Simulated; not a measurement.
**ThTe: stress in a strained cell**

Aim: deform ThTe (xy engineering shear strain of -1.5 %) and compute stress, forces and field gradients with LAPW, PAW and all-electron datasets made for the crystal.

Computed with an electronic-structure code (DFT PBE, scalar-relativistic, unless a step's input says otherwise).

## 1. Starting point

The structure is cubic, space group Pm-3m (No. 221). Conventional cell: a = 3.827 Å, b = 3.827 Å, c = 3.827 Å, α = 90.00°, β = 90.00°, γ = 90.00°. Th (site symmetry m-3m) is surrounded by 8 Te at 3.31 Å. Around Te (site symmetry m-3m) lie 8 Th at 3.31 Å.

Structure file:

```cif
data_structure
_symmetry_space_group_name_H-M 'Pm-3m'
_symmetry_Int_Tables_number 221
_cell_length_a 3.8270
_cell_length_b 3.8270
_cell_length_c 3.8270
_cell_angle_alpha 90.000
_cell_angle_beta 90.000
_cell_angle_gamma 90.000
_cell_volume 56.05
loop_
_atom_site_label
_atom_site_type_symbol
_atom_site_symmetry_multiplicity
_atom_site_Wyckoff_symbol
_atom_site_fract_x
_atom_site_fract_y
_atom_site_fract_z
_atom_site_occupancy
Th1 Th 1 a 0.00000 0.00000 0.00000 1
Te1 Te 1 b 0.50000 0.50000 0.50000 1
```

The file gives the conventional cell by its symmetry; the runs use the cell typed in the input.

Atoms are numbered in the order of the input: Th1, Te2.

## 2. After the deformation

Space group Pm-3m before, Cmmm after.

## 3. All-electron LAPW

File input.yaml:

```yaml
crystal:
  lattice:
    - [3.827, -0.0287025, 0.0]
    - [-0.0287025, 3.827, 0.0]
    - [0.0, 0.0, 3.827]
  atoms:
    - { symbol: Th, position: [0.0, 0.0, 0.0] }
    - { symbol: Te, position: [0.5, 0.5, 0.5] }
kpoints:
  mp_grid: { grid: [11, 11, 11] }
scf:
  occupations: { method: fermi_dirac, width: 0.05 }
hamiltonian:
  xc: pbe
  pseudopotentials: { kind: all_electron, lapw: { basis_error: 0.00025 } }
output:
  forces: true
  stress: true
  eigenvalues: true
```

Standard output:

```text
LAPW: plane waves up to 6.947 Å⁻¹, error target 2.5e-4 eV per atom; small_component_spin mean_spin; Te in spheres of 1.658 Å, 24 of its electrons in bands, Dirac shells []; Th in spheres of 1.640 Å, 30 of its electrons in bands, Dirac shells []
Engine: dft
Pseudopotentials: kind: all_electron
Pseudopotential: Th, LAPW, valence charge 30, Koelling and Harmon's equation, gaussian nucleus
Pseudopotential: Te, LAPW, valence charge 24, Koelling and Harmon's equation, gaussian nucleus
Functional definition: PBE
  parameter kappa = 0.804
  parameter beta = 0.06672455060314922
  exchange = pbe_x(kappa = kappa, mu = beta*pi^2/3)
  correlation = pbe_c(beta = beta)
Crystal: 2 atoms, lattice volume = 56.047 Å³
Basis set: ecut = 183.88731402925106 eV, 315 PW (Γ), exchange–correlation at level 2
Bands: 33, of which v1, the nominal top of the filled ones, is band 27 counted from 1 (26 counted from 0)
Symmetry: 8 space group operations
Space group: Cmmm (ITA 65), of the structure as read, at distance tolerance 3.8e-5 Å
k-points: 216 of 1331
Non-local potential: Th, projectors of the file, none
Non-local potential: Te, projectors of the file, none
Initial density: superposition of atomic densities (chi_scale 0.1, normalization cell, long waves kept (reshape's long-wave potential 0.00 eV rms))
Initial wavefunctions: plane waves of lowest kinetic energy (no species holds an atomic orbital)
Functional: x = pbe(κ = 0.804, μ = 0.2195149727645171), c = pbe(β = 0.06672455060314922)
iter 1 solved again at ethr=1.53e-4 eV; its pass at ethr=1.00e-1 eV (dr2=8.25e-2 eV) is discarded
SCF iter   1: F=—  HF=-904189.394442 eV  |F-HF|=—  |Δ(HF+E_count)|=         —  Δρ=1.00e-2  dr2=8.26e-2  ethr=1.53e-4  ⟨swp⟩=3.0  Hψ=48163  notcnv=0
preconditioner: auto → Kerker (q_TF=auto, 2.711 Å⁻¹)  [metal: Δε(μ)=0.006 eV  Ē_g=11.012 eV  σ=0.050 eV  W_gap=0.03  n_scr=18 (ndim 8)  ℏωp=19.8 eV  f_vac=0.000  D(μ)=1.44/eV (n_scr^D=6)]
SCF iter   2: F=—  HF=-904189.332907 eV  |F-HF|=—  |Δ(HF+E_count)|=   6.15e-2  Δρ=6.91e-3  dr2=2.15e-2  ethr=1.53e-4  ⟨swp⟩=2.9  Hψ=23231  notcnv=0
SCF iter   3: F=—  HF=-904189.332175 eV  |F-HF|=—  |Δ(HF+E_count)|=   7.32e-4  Δρ=4.98e-3  dr2=1.13e-2  ethr=3.99e-5  ⟨swp⟩=2.0  Hψ=22639  notcnv=0
SCF iter   4: F=—  HF=-904189.336046 eV  |F-HF|=—  |Δ(HF+E_count)|=         —  Δρ=1.38e-3  dr2=1.23e-3  ethr=2.09e-5  ⟨swp⟩=2.0  Hψ=22468  notcnv=0
the basis was enlarged: its passes take 1.2 MiB over the memory plan, 1 of 1 planned eigensolver slots
SCF iter   5: F=—  HF=-904189.336293 eV  |F-HF|=—  |Δ(HF+E_count)|=   2.47e-4  Δρ=5.43e-4  dr2=2.04e-4  ethr=2.28e-6  ⟨swp⟩=2.0  Hψ=22541  notcnv=0
SCF iter   6: F=—  HF=-904189.336359 eV  |F-HF|=—  |Δ(HF+E_count)|=   6.66e-5  Δρ=1.71e-4  dr2=4.07e-5  ethr=3.77e-7  ⟨swp⟩=2.0  Hψ=22433  notcnv=0
SCF iter   7: F=—  HF=-904189.336345 eV  |F-HF|=—  |Δ(HF+E_count)|=   1.40e-5  Δρ=1.24e-4  dr2=2.48e-5  ethr=7.55e-8  ⟨swp⟩=2.0  Hψ=22478  notcnv=0
SCF iter   8: F=—  HF=-904189.336342 eV  |F-HF|=—  |Δ(HF+E_count)|=   3.64e-6  Δρ=4.98e-5  dr2=4.21e-6  ethr=4.58e-8  ⟨swp⟩=2.0  Hψ=22478  notcnv=0
iter 9 solved again at ethr=2.32e-10 eV; its pass at ethr=7.80e-9 eV (dr2=1.25e-7 eV) is discarded
SCF iter   9: F=—  HF=-904189.336340 eV  |F-HF|=—  |Δ(HF+E_count)|=   1.36e-6  Δρ=1.72e-5  dr2=1.25e-7  ethr=2.32e-10  ⟨swp⟩=2.0  Hψ=37066  notcnv=0
SCF iter  10: F=-904189.336340 eV  HF=-904189.336340 eV  |F-HF|=4.23e-8  |Δ(HF+E_count)|=   6.71e-8  Δρ=5.49e-6  dr2=3.49e-8  ethr=2.32e-10  ⟨swp⟩=3.0  Hψ=22826  notcnv=0
SCF 1 converged in 10 iterations: F = -904189.336340 eV  dr2 = 3.49e-8
SCF converged after 10 iterations
Free energy (F): -904189.336340 eV
Harris-Foulkes:  -904189.336340 eV  (|F-HF|=4.23e-8)
Internal energy: -904189.325849 eV  (E = F + TS)
E sigma→0 (E₀):  -904189.331094 eV
Entropy (-TS):   -0.010492 eV (-5.246 meV/atom)
Fermi energy:    20.082581 eV
--- Per-component energies (eV) ---
  E_band       = -3017.907656
  E_kinetic    = 1054143.888363
  E_xc         = -17231.824092
  E_electrostatic = -1941101.390120  (all electrons and nuclei)
  E_smearing   = -0.010492  (= −TS)
  E_closure    = 0.000000  (closes the sum)
  E_atoms      = -904176.818431  (free atoms, spherical and without spin; not in F)
  Σ components = -904189.336340   (vs F -904189.336340, Δ=0.00e0)
  Basis errors (estimates in eV, not in F): energy 9.7e-5 per atom: plane waves 8.6e-5 (4.4e-5 summed), levels above the bands 7.9e-19, relativity 2.6e-8, radial functions 1.0e-5, core shells 5.4e-8; eigenvalues (radial functions only) 3.9e-7; not estimated: angular momenta, meshes, grids; target (lapw.basis_error) 2.5e-4; muffin-tin radii Te 1.658 Å, Th 1.640 Å
--- Forces (eV/Å), atoms counted from 1 ---
  atom   1  Th    -0.00000000     0.00000000     0.00000000
  atom   2  Te     0.00000000     0.00000000     0.00000000
  max |Σ_I F_I| component: 1.58e-30 eV/Å
--- Stress (GPa, compression-positive) ---
        1.891097       0.767733       0.000000
        0.767733       1.891097       0.000000
        0.000000       0.000000       1.916265
  P = ⅓ Tr σ = 1.8995 GPa (18.995 kbar)
--- Band table (eV; the first three rows and the last of 216) ---
  k-point 0: bands = ["-256.2722", "-164.0602", "-164.0575", "-164.0546", "-140.1515", "-90.1937", "-90.1921", "-90.1906", "-64.6590", "-64.6572", "-64.6552", "-64.6170", "-64.6169", "-20.0935", "-17.5365", "-17.5362", "-17.5358", "-17.5319", "-17.5314", "2.2217", "2.2339", "2.2467", "6.8521", "17.9000", "17.9021", "17.9989", "18.0003", "18.0015", "21.3415", "21.3515", "21.3635", "21.6190", "21.8267"]
  k-point 1: bands = ["-256.2722", "-164.0602", "-164.0575", "-164.0546", "-140.1515", "-90.1937", "-90.1921", "-90.1906", "-64.6590", "-64.6572", "-64.6552", "-64.6170", "-64.6169", "-20.0907", "-17.5364", "-17.5364", "-17.5360", "-17.5319", "-17.5308", "2.1375", "2.2306", "2.2551", "6.9771", "17.1300", "17.9178", "17.9360", "17.9533", "18.4866", "21.2945", "21.3251", "21.3534", "21.8007", "22.0302"]
  k-point 2: bands = ["-256.2722", "-164.0602", "-164.0575", "-164.0546", "-140.1515", "-90.1937", "-90.1921", "-90.1906", "-64.6590", "-64.6572", "-64.6552", "-64.6170", "-64.6168", "-20.0833", "-17.5369", "-17.5365", "-17.5363", "-17.5318", "-17.5293", "1.8974", "2.2545", "2.2776", "7.3077", "16.0264", "17.6957", "17.7635", "18.1025", "19.1546", "21.1258", "21.2971", "21.3425", "21.7381", "22.3566"]
  k-point 215: bands = ["-256.2722", "-164.0602", "-164.0575", "-164.0546", "-140.1515", "-90.1937", "-90.1921", "-90.1906", "-64.6591", "-64.6572", "-64.6553", "-64.6166", "-64.6165", "-19.9943", "-17.5405", "-17.5404", "-17.5399", "-17.5205", "-17.5203", "1.7075", "1.7154", "1.7198", "8.7467", "14.1805", "14.1873", "14.3247", "21.4029", "21.4238", "21.4290", "22.0453", "22.0575", "22.0631", "22.1117"]
```

Wall time 38 s (1 thread, shared host).

In short: pressure 1.90 GPa; no gap.

## 4. PAW with frozen cores

Edit input.yaml of step 3 so:

```diff
@@ -14,3 +14,3 @@
   xc: pbe
-  pseudopotentials: { kind: all_electron, lapw: { basis_error: 0.00025 } }
+  pseudopotentials: { kind: paw }
 output:
@@ -19 +19,2 @@
   eigenvalues: true
+  efg: { contact_densities: true }
```

Standard output:

```text
Te, Th: output.efg is read without spin–orbit coupling, which moves field gradients at and beside such atoms by some per cent and up to a factor of two; PAW files take it under magnetization.noncollinear and magnetization.spin_orbit
[... 1 set-up line as earlier in the session ...]
Pseudopotentials: kind: paw
Pseudopotential: Th, paw, valence charge 12, recommended cutoff 420 eV (normal)
Pseudopotential: Te, paw, valence charge 16, recommended cutoff 420 eV (normal)
[... 5 set-up lines as earlier in the session ...]
Crystal: 2 atoms, lattice volume = 56.047 Å³
Basis set: ecut = 420 eV, 1077 PW (Γ), exchange–correlation on 54×54×54 points (8 copies of the dense FFT grid, shifted against one another)
Bands: 18, of which v1, the nominal top of the filled ones, is band 14 counted from 1 (13 counted from 0)
[... 2 set-up lines as earlier in the session ...]
k-points: 216 of 1331
Non-local potential: Th, projectors of the file, l = 0: 3, l = 1: 2, l = 2: 2, l = 3: 3
Non-local potential: Te, projectors of the file, l = 0: 2, l = 1: 2, l = 2: 2, l = 3: 2
PAW form: soft (Blöchl's): semilocal exchange-correlation on the pseudo side does not see the compensation charge
PAW one-centre angular grid: Th, 590 points (default); XC on 64 Gauss nodes
PAW one-centre angular grid: Te, 590 points (default); XC on 64 Gauss nodes
Initial density: superposition of atomic densities (neutral atoms: chi_scale 0, normalization atom), corrected by the library's trained network
Initial wavefunctions: pseudopotential atomic-orbital guess
[... 1 set-up line as earlier in the session ...]
SCF iter   1: F=—  HF=-20215.802532 eV  |F-HF|=—  |Δ(HF+E_count)|=         —  Δρ=5.41e-3  dr2=1.43e-2  ethr=1.77e-3  ⟨swp⟩=5.5  Hψ=17990  notcnv=0
preconditioner: auto → Kerker (q_TF=auto, 2.430 Å⁻¹)  [metal: Δε(μ)=0.004 eV  Ē_g=11.041 eV  σ=0.050 eV  W_gap=0.02  n_scr=18 (ndim 8)  ℏωp=19.8 eV  f_vac=0.000  D(μ)=1.29/eV (n_scr^D=6)]
SCF iter   2: F=—  HF=-20215.800359 eV  |F-HF|=—  |Δ(HF+E_count)|=   2.17e-3  Δρ=3.29e-3  dr2=5.57e-3  ethr=5.11e-5  ⟨swp⟩=2.5  Hψ=8439  notcnv=0
SCF iter   3: F=—  HF=-20215.799523 eV  |F-HF|=—  |Δ(HF+E_count)|=   8.36e-4  Δρ=5.13e-4  dr2=1.59e-4  ethr=1.99e-5  ⟨swp⟩=2.5  Hψ=7077  notcnv=0
SCF iter   4: F=—  HF=-20215.799503 eV  |F-HF|=—  |Δ(HF+E_count)|=   1.93e-5  Δρ=1.90e-4  dr2=2.43e-5  ethr=5.68e-7  ⟨swp⟩=2.0  Hψ=6058  notcnv=0
SCF iter   5: F=—  HF=-20215.799523 eV  |F-HF|=—  |Δ(HF+E_count)|=   1.97e-5  Δρ=5.55e-5  dr2=8.23e-7  ethr=8.69e-8  ⟨swp⟩=2.0  Hψ=5107  notcnv=0
SCF iter   6: F=-20215.799523 eV  HF=-20215.799524 eV  |F-HF|=7.39e-8  |Δ(HF+E_count)|=   3.08e-7  Δρ=1.30e-5  dr2=9.16e-8  ethr=3.57e-10  ⟨swp⟩=7.9  Hψ=21659  notcnv=0
SCF 1 converged in 6 iterations: F = -20215.799523 eV  dr2 = 9.16e-8
SCF converged after 6 iterations
Free energy (F): -20215.799523 eV
Harris-Foulkes:  -20215.799524 eV  (|F-HF|=7.39e-8)
Internal energy: -20215.788994 eV  (E = F + TS)
E sigma→0 (E₀):  -20215.794259 eV
Entropy (-TS):   -0.010529 eV (-5.265 meV/atom)
Fermi energy:    15.775887 eV
--- Per-component energies (eV) ---
  E_band       = -173.736461
  E_kinetic    = 408.089840
  E_local      = -1344.082374  (includes V_loc(G=0)·N_el)
  E_nonlocal   = -151.854067
  E_hartree    = 812.780854
  E_xc         = -514.487426
  E_vxc        = -283.779654  (∫ρ·V_xc dr)
  E_paw        = -16711.753888  (= ΣΔE_a)
  E_vpaw       = -427.660195  (= ΣTr[D̂ρ^β])
  E_aug_tail   = -0.000178  (compensation charges beyond the density's cutoff)
  E_ewald      = -2714.481755
  E_smearing   = -0.010529  (= −TS)
  E_closure    = 0.000000  (closes the sum)
  Σ components = -20215.799523   (vs F -20215.799523, Δ=0.00e0)
--- Forces (eV/Å), atoms counted from 1 ---
  atom   1  Th     0.00000000     0.00000000     0.00000000
  atom   2  Te     0.00000000     0.00000000     0.00000000
  max |Σ_I F_I| component: 0.00e0 eV/Å
--- Stress (GPa, compression-positive) ---
        1.836227       0.766326       0.000000
        0.766326       1.836227       0.000000
        0.000000       0.000000       1.861477
  P = ⅓ Tr σ = 1.8446 GPa (18.446 kbar)
--- PAW observables at the nuclei: V_zz in 10²¹ V/m², potentials from the cell's mean, atoms counted from 1 ---
  atom   1  Th V_zz =    +1.439085   η = 0.9705   by run symmetry: allowed
            electrostatic potential = -20420.557293 V   contact ρ = 31074713.836165 e/Å³
  atom   2  Te V_zz =    +1.129110   η = 0.9589   by run symmetry: allowed
            electrostatic potential = -8656.152016 V   contact ρ = 1468703.251384 e/Å³
--- Band table (eV; the first three rows and the last of 216) ---
  k-point 0: bands = ["-24.4079", "-21.8421", "-21.8416", "-21.8415", "-21.8375", "-21.8369", "-2.0865", "-2.0745", "-2.0618", "2.5473", "13.5966", "13.5987", "13.6929", "13.6944", "13.6955", "17.0250", "17.0352", "17.0474"]
  k-point 1: bands = ["-24.4051", "-21.8421", "-21.8417", "-21.8417", "-21.8375", "-21.8363", "-2.1708", "-2.0776", "-2.0535", "2.6721", "12.8250", "13.6121", "13.6302", "13.6499", "14.1824", "16.9786", "17.0091", "17.0376"]
  k-point 2: bands = ["-24.3977", "-21.8422", "-21.8421", "-21.8419", "-21.8375", "-21.8348", "-2.4106", "-2.0537", "-2.0309", "3.0024", "11.7214", "13.3906", "13.4582", "13.7991", "14.8500", "16.8112", "16.9818", "17.0273"]
  k-point 215: bands = ["-24.3088", "-21.8459", "-21.8459", "-21.8455", "-21.8261", "-21.8259", "-2.6004", "-2.5924", "-2.5878", "4.4417", "9.8752", "9.8820", "10.0194", "17.0876", "17.1081", "17.1133", "17.7265", "17.7385"]
```

It took 7.9 s on 1 thread, shared host.

Read from it: pressure 1.84 GPa; no gap; Vzz Th1 1.44 (η = 0.97), Te2 1.13 (η = 0.96) (10²¹ V/m²).

(Continued in part 2 of 2.)
